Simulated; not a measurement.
## BiTeBr under changes of volume

One of the cells (36.500 Å³/atom); the others are scaled copies at fixed shape and fractional positions:

```
Bi Te Br
1.0
     4.30963    0.00000    0.00000
    -2.15481    3.73224    0.00000
     0.00000    0.00000    6.80777
Bi Te Br
1 1 1
Direct
  0.00000 0.00000 0.00615
  0.33333 0.66667 0.26093
  0.66667 0.33333 0.73292
```

The cell is a database's computed one.

- Program: an electronic-structure code
- Functional: PBEsol
- Potentials or basis: all-electron LAPW, scalar-relativistic
- Cutoff: 194 eV (chosen from the basis error)
- Basis error allowed: 0.002 eV/atom
- k mesh: 7 × 7 × 4
- Occupations: fermi-dirac, width 0.05 eV
- Spin: no spin polarisation

```tsv
volume (Å³/atom)	energy over the lowest point (meV/atom)	pressure (GPa)	largest force (eV/Å)
34.310	?	?	?
35.040	0.80	0.6	0.285
35.770	0.00	-0.3	0.110
36.500	3.07	-1.1	0.111
37.230	9.57	-1.8	0.238
37.960	19.15	-2.4	0.388
38.690	31.47	-3.0	0.527
```

What does the run at 34.310 Å³/atom give?

Energy over the lowest point 5.93 meV/atom; pressure 1.6 GPa; largest force 0.488 eV/Å.

Worked out: A Birch-Murnaghan fit of order 3 (a polynomial in V^(-2/3)) to the other rows has its minimum at 35.55 Å³/atom with B0 = V·E''(V) = 43 GPa and B' = 4.6 at fixed shape and positions, which overstates the stiffness. It gives 5.92 meV/atom at 34.310 Å³/atom, against the run's 5.93, and -dE/dV = 1.6 GPa, against 1.6.

Energies are extrapolated to zero smearing.

Caveats: this functional lacks dispersion, which binds the layers, so the pressure and a relaxed spacing across them are unreliable.

Cost: 7 timed runs behind this (PBEsol single point; inputs of 3 atoms) took 26 to 31 s of wall time each (median 28 s), on 2 threads of AMD EPYC 7R43 (Zen 3). Launch command: `dft run input.yaml --threads 2 --pin off --max-ram 6144MiB --backend cpu --events-out ev --progress --plain --runs-dir out`. The hosts were shared, so the times are rough. The program was a development build.
